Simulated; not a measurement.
What does this script print? It uses the Python package of the program (0.2.0).

The script, `te2w_plan.py`:
```python
"""What the engine would do for Te2W, without solving."""

import dft as az

MESH = (8, 8, 2)
SCF_TOL = 1e-08

crystal = (
    az.Lattice.of((3.561547, 0.0, 0.0), (-1.780773, 3.08439, 0.0), (0.0, 0.0, 14.847226))
    .atom("Te", (1 / 3, 2 / 3, 0.870815))
    .atom("Te", (2 / 3, 1 / 3, 0.129185))
    .atom("Te", (2 / 3, 1 / 3, 0.370815))
    .atom("Te", (1 / 3, 2 / 3, 0.629185))
    .atom("W", (1 / 3, 2 / 3, 0.25))
    .atom("W", (2 / 3, 1 / 3, 0.75))
)

calculation = (
    crystal.calculation()
    .functional(exchange="pbesol", correlation="lda")
    .basis(12 * az.Ha)
    .accuracy("high")
    .kpoints(*MESH, center="gamma")
    .occupations(az.OccupationsMethod.FERMI_DIRAC)  # the run then minimises F = E - TS
    .scf(tolerance=SCF_TOL)
)
session = calculation.session()
print("features:", ", ".join(session.active_features))
print("SCF threshold (eV):", session.dr2_threshold)
planned = session.plan(dry_run=True)
told = planned.describe()
for name in ("ecut_ev", "ecutrho_ev", "n_bands", "nominal_top_band", "n_pw_range", "fft_dense", "fft_smooth", "n_sym_ops", "cell_volume_ang3"):
    print(f"{name:18s} {told[name]}")
print("irreducible k-points and weights")
for k, weight in zip(told.kpoints_frac, told.kweights):
    print(f"  {k[0]:8.4f} {k[1]:8.4f} {k[2]:8.4f}  {weight:.5f}")
```

`python te2w_plan.py` gives:
```text
DeckWarning: basis.ecutwfc = 326.536634951856 eV is below the records' recommended 420 eV, and the density's cutoff is lower with it unless basis.ecutrho_ratio is high enough to keep the records' density cutoff: compare with a run at a higher cutoff
features: AnyPaw, Paw, FractionalOccupations
SCF threshold (eV): 1e-08
ecut_ev            326.536634951856
ecutrho_ev         1306.146539807424
n_bands            52
nominal_top_band   46
n_pw_range         [2144, 2200]
fft_dense          [25, 25, 100]
fft_smooth         [24, 24, 90]
n_sym_ops          24
cell_volume_ang3   163.0997463325879
irreducible k-points and weights
    0.0000   0.0000   0.0000  0.00781
    0.0000   0.0000  -0.5000  0.00781
    0.0000   0.1250   0.0000  0.04688
    0.0000   0.1250  -0.5000  0.04688
    0.0000   0.2500   0.0000  0.04688
    0.0000   0.2500  -0.5000  0.04688
    0.0000   0.3750   0.0000  0.04688
    0.0000   0.3750  -0.5000  0.04688
    0.0000  -0.5000   0.0000  0.02344
    0.0000  -0.5000  -0.5000  0.02344
    0.1250   0.1250   0.0000  0.04688
    0.1250   0.1250  -0.5000  0.04688
    0.1250   0.2500   0.0000  0.09375
    0.1250   0.2500  -0.5000  0.09375
    0.1250   0.3750   0.0000  0.09375
    0.1250   0.3750  -0.5000  0.09375
    0.2500   0.2500   0.0000  0.04688
    0.2500   0.2500  -0.5000  0.04688
    0.2500   0.3750   0.0000  0.04688
    0.2500   0.3750  -0.5000  0.04688
```
(Warnings from the package without file and line.)

The structure comes from a database and needn't be a stable phase.

The run behind this (6 atoms in its input) took 0.8 s (wall time) on one thread of Arm Neoverse V1. The host was shared, and the program was a development build.
